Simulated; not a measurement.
The system is VO2.

```xyz
3
Lattice="2.5121 -1.5336 0.0000 2.5121 1.5336 0.0000 -1.5529 0.0000 4.8032" Properties=species:S:1:pos:R:3 pbc="T T T"
V     0.0000    0.0000    0.0000
O     0.0740    0.0000    3.8374
O     3.3972    0.0000    0.9658
```

The cell comes from a database or a generator and needn't be the stable form of this composition.

Program: an electronic-structure code. Alike in all runs: potentials or basis built-in PAW; spin collinear, ferromagnetic start; cell as given; k mesh 10 × 10 × 6.

**Question.** Order these runs on this cell by their pressure, lowest first.
A. level r2SCAN; cutoff (eV) 500; smearing fermi-dirac 0.05 eV; points for each segment of the path 14
B. level PBE; cutoff (eV) 420; smearing gaussian 0.018 eV
C. level RPBE; cutoff (eV) 420; smearing fermi-dirac 0.05 eV; points for each segment of the path 14

**Answer.** A (-11.1 GPa), B (-7.3 GPa), C (-3.1 GPa).

Caveats: the PAW data sets come from PBE, with cores solved anew for the run's functional, which leaves a small shift of forces and pressure (some runs); the magnetic or orbital state may not be the lowest (some runs).

Wall times with 3 atoms in the input: PBE single point, 20 s; RPBE band structure, 27 s; r2SCAN band structure, 63 s. They ran on 2 threads of Intel Xeon at 2.5 GHz (Skylake/Cascade Lake). Each time covers all that its run computed. The hosts were shared, and the program was a development build.
